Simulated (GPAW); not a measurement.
## MgO in GPAW: the effect of dispersion

MgO:

```xyz
2
Lattice="0.0000 2.0970 2.0970 2.0970 0.0000 2.0970 2.0970 2.0970 0.0000" Properties=species:S:1:pos:R:3 pbc="T T T"
Mg    0.0000    0.0000    0.0000
O     2.0970    2.0970    2.0970
```

The cell is a database's computed one.

Alike in all runs:

```yaml
Program: GPAW 26.7.0
Task: relaxation of cell and atoms
Functional: PBEsol
Potentials_or_basis: PAW data sets generated in the run's folder for this functional
Cutoff: 800 eV
Basis: pw
k_mesh: 11 × 11 × 11
Occupations: fermi-dirac, width 0.05 eV
Spin: no spin polarisation
```

Each run relaxes the cell or the atoms first.

Problem. One run gave: relaxed volume 9.40 Å³/atom; gap on the mesh 4.60 eV. Which dispersion did it use?
A. D3(BJ)
B. none
C. D3
D. D3(BJ)-ATM
E. D4

Solution. B.

```tsv
dispersion	relaxed volume (Å³/atom)	gap on the mesh (eV)
none	9.40	4.60
D3	9.22	4.78
D3(BJ)	9.15	4.86
D3(BJ)-ATM	9.20	4.81
D4	9.30	4.70
```

Caveats: the real-space grid changes only in steps as the cell moves; the relaxation stopped at its first step, so nothing moved (some runs).

A gap of «none» marks a metal or a gap under the smearing width.

Run times: 5 timed runs behind this (inputs of 2 atoms) took 18 to 87 s of wall time each (median 40 s), on one thread of Arm Neoverse V1. Among them: PBEsol+D3 cell relaxation, 18 s; PBEsol+D4 cell relaxation, 87 s. The times give a sense of scale, and aren't a controlled comparison. The hosts were shared, so the times are rough.
